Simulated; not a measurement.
## AlAu: reading a single point

```yaml
crystal:
  lattice:
    - [6.44117, 0.00000, 0.00000]
    - [0.00000, 3.35012, 0.00000]
    - [-0.34872, 0.00000, 6.35673]
  atoms:
    - { symbol: Al, position: [0.31800, 0.25000, 0.92110] }
    - { symbol: Al, position: [0.68200, 0.75000, 0.07890] }
    - { symbol: Au, position: [0.47370, 0.25000, 0.30920] }
    - { symbol: Au, position: [0.52630, 0.75000, 0.69080] }
    - { symbol: Au, position: [0.00760, 0.25000, 0.18710] }
    - { symbol: Au, position: [0.99240, 0.75000, 0.81290] }
    - { symbol: Al, position: [0.82150, 0.25000, 0.54920] }
    - { symbol: Al, position: [0.17850, 0.75000, 0.45080] }
```

The numbers come from plane-wave PAW DFT: PBE, no spin polarisation, 420 eV, 5×8×5 Γ-centred k points, fermi-dirac occupations (width 0.1 eV). Nothing was relaxed.

- At the Fermi level: It is a metal, with about 1.9 states/eV a cell as the mean within 0.25 eV of the Fermi level, mostly Al p (50 %), Al s (17 %) and Au d (12 %).
- Forces: The largest is on Al8 (and as large on other atoms): 0.25 eV/Å, components (0.03, 0.00, 0.25). It makes 134° with the line to a nearest neighbour, Au5 at 2.58 Å.
- Formation energy: -0.40 eV an atom against the elements' usual phases (free molecules for gases, crystals otherwise, with no correction for O₂ or N₂), so it is bound against them; other compounds may still compete. Relaxing would lower it.
- Charges: Bader charges in e: Al +1.72 to +1.78, Au -1.75. In the mean Al gives up most and Au takes most.
- Stress: The pressure is 2.8 GPa (compression positive), so with the atoms held at these fractions the cell would first expand. The principal stresses 1.8, 3.0, 3.5 GPa differ, so its shape would change too.

Origin: a database entry at a rescaled volume.

The run behind this (8 atoms in its input) took 85 s on one thread (processor not recorded). The program was a development build.
